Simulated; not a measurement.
**Sc2Cu2Ge4O13, one structure, two calculations**

Cell: a Materials Project structure (computed, not necessarily an observed phase) whose atoms were relaxed with PBE, the cell held.

```cif
data_Sc2Cu2Ge4O13
_symmetry_space_group_name_H-M 'P2_1/m'
_symmetry_Int_Tables_number 11
_cell_length_a 4.9814
_cell_length_b 8.8722
_cell_length_c 12.4396
_cell_angle_alpha 90.000
_cell_angle_beta 96.064
_cell_angle_gamma 90.000
loop_
_atom_site_label
_atom_site_type_symbol
_atom_site_symmetry_multiplicity
_atom_site_Wyckoff_symbol
_atom_site_fract_x
_atom_site_fract_y
_atom_site_fract_z
Sc Sc 4 f 0.9540 0.0621 0.6269
Cu Cu 4 f 0.9529 0.9979 0.8769
Ge9 Ge 2 e 0.6021 0.7500 0.5150
Ge11 Ge 2 e 0.3888 0.7500 0.9930
Ge13 Ge 2 e 0.3229 0.7500 0.7511
Ge15 Ge 2 e 0.4902 0.7500 0.2334
O17 O 4 f 0.8042 0.4171 0.0043
O21 O 2 e 0.2896 0.7500 0.4329
O23 O 4 f 0.8772 0.4157 0.2528
O27 O 4 f 0.2065 0.4172 0.4945
O31 O 2 e 0.5517 0.7500 0.8727
O33 O 2 e 0.2113 0.2500 0.6760
O35 O 2 e 0.4522 0.2500 0.3466
O37 O 2 e 0.3662 0.2500 0.8932
O39 O 4 f 0.7148 0.0872 0.7581
```

One atom of each set is listed.

First run. Computed with an electronic-structure code: DFT, PBE, plane waves and PAW, scalar-relativistic, collinear spin, 420 eV cutoff, Γ-centred 5×3×2 k-points, Fermi–Dirac smearing 0.02 eV. Start moments as typed (μB): 1 on each Cu, none on the rest.

```json
{"site": "Sc", "V_zz (10²¹ V/m²)": "-2.79", "η": "0.96", "m (μB)": "0.00"}
{"site": "Cu", "V_zz (10²¹ V/m²)": "-11.36", "η": "0.16", "m (μB)": "0.63"}
{"site": "Ge9", "V_zz (10²¹ V/m²)": "5.44", "η": "0.01", "m (μB)": "0.00"}
{"site": "Ge11", "V_zz (10²¹ V/m²)": "2.59", "η": "0.65", "m (μB)": "0.00"}
{"site": "Ge13", "V_zz (10²¹ V/m²)": "2.55", "η": "0.75", "m (μB)": "0.00"}
{"site": "O17", "V_zz (10²¹ V/m²)": "-10.35", "η": "0.69", "m (μB)": "0.15"}
{"site": "O21", "V_zz (10²¹ V/m²)": "9.64", "η": "0.32", "m (μB)": "0.01"}
{"site": "O23", "V_zz (10²¹ V/m²)": "9.54", "η": "0.85", "m (μB)": "0.06"}
{"site": "O27", "V_zz (10²¹ V/m²)": "8.98", "η": "0.09", "m (μB)": "0.00"}
{"site": "O31", "V_zz (10²¹ V/m²)": "-10.90", "η": "0.76", "m (μB)": "0.02"}
{"site": "O33", "V_zz (10²¹ V/m²)": "9.54", "η": "0.37", "m (μB)": "0.01"}
{"site": "O35", "V_zz (10²¹ V/m²)": "13.53", "η": "0.30", "m (μB)": "0.01"}
{"site": "O37", "V_zz (10²¹ V/m²)": "-10.60", "η": "0.78", "m (μB)": "0.01"}
{"site": "O39", "V_zz (10²¹ V/m²)": "9.29", "η": "0.74", "m (μB)": "0.07"}
```

Second run. The same atoms and settings, except that the functional is LDA.

**Question.** Given the first result, estimate the second.

**Answer.** 

| site | V_zz | η | change of V_zz | m (μB) |
| --- | --- | --- | --- | --- |
| Sc | -2.73 | 0.95 | +0.06 | 0.00 |
| Cu | -10.72 | 0.14 | +0.64 | 0.60 |
| Ge9 | 5.34 | 0.01 | -0.10 | 0.00 |
| Ge11 | 2.55 | 0.61 | -0.04 | 0.00 |
| Ge13 | 2.53 | 0.76 | -0.02 | 0.00 |
| O17 | -10.33 | 0.67 | +0.02 | 0.16 |
| O21 | 9.50 | 0.30 | -0.14 | 0.01 |
| O23 | 9.41 | 0.85 | -0.13 | 0.07 |
| O27 | 8.85 | 0.05 | -0.13 | 0.00 |
| O31 | -10.78 | 0.77 | +0.12 | 0.02 |
| O33 | 9.44 | 0.36 | -0.10 | 0.01 |
| O35 | 13.40 | 0.30 | -0.13 | 0.01 |
| O37 | -10.48 | 0.80 | +0.12 | 0.02 |
| O39 | 9.20 | 0.75 | -0.09 | 0.07 |

The largest change of V_zz is on Cu, from -11.36 to -10.72. In per cent, |V_zz| changes by -2 on Sc, -6 on Cu, -2 to -1 on Ge, -1 to 0 on O (all sites that start above 0.5). The table leaves out 1 of the 15 sites, with |V_zz| up to 4.45; their tensors move by 0.11 at most along any direction. The statements above cover all sites.

All moments are parallel here, as the start or the cell imposes; many such compounds order antiparallel, where fields and spin densities carried over to other atoms largely cancel. The magnetic order is the one that the run reached from its start moments, not necessarily the measured one.
For the first run: With a gap of 0.5 eV on this mesh, the gradients can still move by some per cent as the k-mesh gets denser.
For the second run: At this cell the LDA pressure is -9 GPa, so with LDA the cell would shrink if it were relaxed. The largest force is 0.6 eV/Å, so the atoms aren't at the calculated equilibrium and relaxing them would move these values. With a gap of 0.2 eV on this mesh, the gradients can still move by some per cent as the k-mesh gets denser.

Time and hardware: of two timed runs behind this (inputs of 42 atoms), the shorter took 82 s of wall time and the longer 2.1 min, on 4 threads of Intel Xeon 6975P-C (Granite Rapids). Launch command: `dft run input.yaml --threads 4 --pin off --max-ram 8192MiB --backend cpu --events-out ev --progress --plain --runs-dir out`. The hosts were shared, and the program was a development build.
